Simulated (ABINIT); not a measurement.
**TiAu: single point with SCAN**

The system is TiAu.

```xyz
2
Lattice="2.9865 0.0000 0.0000 -1.4932 2.5864 0.0000 0.0000 0.0000 4.5540" Properties=species:S:1:pos:R:3 pbc="T T T"
Au    0.0000    1.7242    2.2770
Ti    0.0000    0.0000    0.0000
```

Measurements of this composition are mostly on another form, of space group No. 51.

```
Program             : ABINIT 10.8.3 (patched build)
Task                : single point
Functional          : SCAN
Potentials or basis : JTH PAW PBE v2.0
Cutoff              : 653 eV
k mesh              : 10 × 10 × 6
Occupations         : fermi-dirac, width 0.05 eV
Spin                : no spin polarisation
Fine-grid cutoff    : 1251.72 eV
```

```json
{"Pressure": "-3.4 GPa", "Band gap on the k mesh": "none (metal or under the smearing width)", "Valence electrons inside the program's atomic spheres": "Au 9.58; Ti 10.04"}
```

Stress tensor (GPa, compression positive):
```
-1.53  0.00  0.00
 0.00 -1.53  0.00
 0.00  0.00 -7.23
```

Levels at points of the mesh, in eV from the Fermi level:
```tsv
k point	band 9	band 10	band 11	band 12	band 13	band 14
(0.00, 0.00, 0.00)	-3.88	-3.88	-0.94	-0.06	0.86	0.86
(0.50, 0.00, 0.00)	-2.66	-2.30	-0.73	-0.42	0.60	2.33
(0.00, 0.00, 0.50)	-4.92	-3.92	-3.92	0.00	1.15	1.15
(0.50, 0.00, 0.50)	-2.67	-1.59	-1.27	0.46	0.80	1.44
```

It took 3.6 min on 1 thread of Arm Neoverse V1 (shared host), peak memory 0.17 GiB.

Caveat: the PAW data sets were made with another functional, which shifts forces and pressure a little. Spin-orbit coupling is left out, which matters for the levels of Au.
